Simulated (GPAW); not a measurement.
Ta3Ru:

```xyz
4
Lattice="0.0000 3.2183 3.2183 3.2183 0.0000 3.2183 3.2183 3.2183 0.0000" Properties=species:S:1:pos:R:3 pbc="T T T"
Ta    3.2183    3.2183    3.2183
Ta    4.8274    4.8274    4.8274
Ta    1.6091    1.6091    1.6091
Ru    0.0000    0.0000    0.0000
```

The cell comes from a database or a generator and needn't be the stable form of this composition.

Base run:

- Program: GPAW 26.7.0
- Functional: PBEsol
- Potentials or basis: PAW data sets generated in the run's folder for this functional
- Cutoff: 600 eV
- Basis: pw
- k mesh: 7 × 7 × 7
- Occupations: fermi-dirac, width 0.05 eV
- Spin: no spin polarisation

Its results: pressure -4.8 GPa.

**Question.** The run is repeated on the same cell with these changes: functional from PBEsol to LDA; potentials or basis from PAW data sets generated in the run's folder for this functional to the program's PAW data sets (release 1.2.1) made for this functional. What comes out?

**Answer.** Pressure -10.5 GPa.

Not every run made on this cell is shown here.

Wall-clock times with 4 atoms in the input: LDA band structure, 3 min; PBEsol band structure, 3.1 min. They ran on one thread of Arm Neoverse V2. This isn't a like-for-like benchmark. The hosts were shared with other jobs.
